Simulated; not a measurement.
# KAsH2O4: do the settings matter for the field gradients?

Cell: a Materials Project structure (computed, not necessarily an observed phase).

Space group I-42d (No. 122); a = 7.6821, c = 7.3422 Å.

| site | Wyckoff | site symmetry | x | y | z |
| --- | --- | --- | --- | --- | --- |
| K | 4b | -4.. | 0.0000 | 0.0000 | 0.5000 |
| H | 8d | .2. | 0.2500 | 0.3439 | 0.3750 |
| As | 4a | -4.. | 0.0000 | 0.0000 | 0.0000 |
| O | 16e | 1 | 0.4079 | 0.3409 | 0.3648 |

One atom of each set is listed; the run and its k-mesh use a cell of 16 atoms with edges of 6.56, 6.56, 6.56 Å.

Reference run. Level of theory: DFT, PBE, plane waves and PAW, scalar-relativistic, 420 eV cutoff, Γ-centred 5×5×5 k-points, Fermi–Dirac smearing 0.02 eV.

Question: The input is changed as follows: `basis.ecutrho_ratio`: not typed → 8; `kpoints.mp_grid.grid`: [5, 5, 5] → [8, 8, 8]; `scf.lower_state_search`: not typed → standard. What happens to V_zz (10²¹ V/m²) and η?

Answer: 

```
site  V_zz reference  η reference  V_zz changed  η changed
   K           -0.41         0.00         -0.41       0.00
   H            0.46         0.18          0.46       0.17
  As            0.86         0.00          0.86       0.00
   O           13.12         0.50         13.13       0.50
```

No V_zz moves by more than 0.01. SCF iterations: 7 and 7.

On the reference run: The largest force is 0.3 eV/Å, so the atoms aren't at the calculated equilibrium and relaxing them would move these values.

Timing: of two timed runs behind this (inputs of 16 atoms), the shorter needed 37 s of wall time and the longer 1.9 min, on one thread of Arm Neoverse V1. Launch command: `dft run input.yaml --threads 1 --pin off --max-ram 2560MiB --backend cpu --events-out ev --progress --plain --runs-dir out`. The hosts were shared with other jobs. The program was a development build.
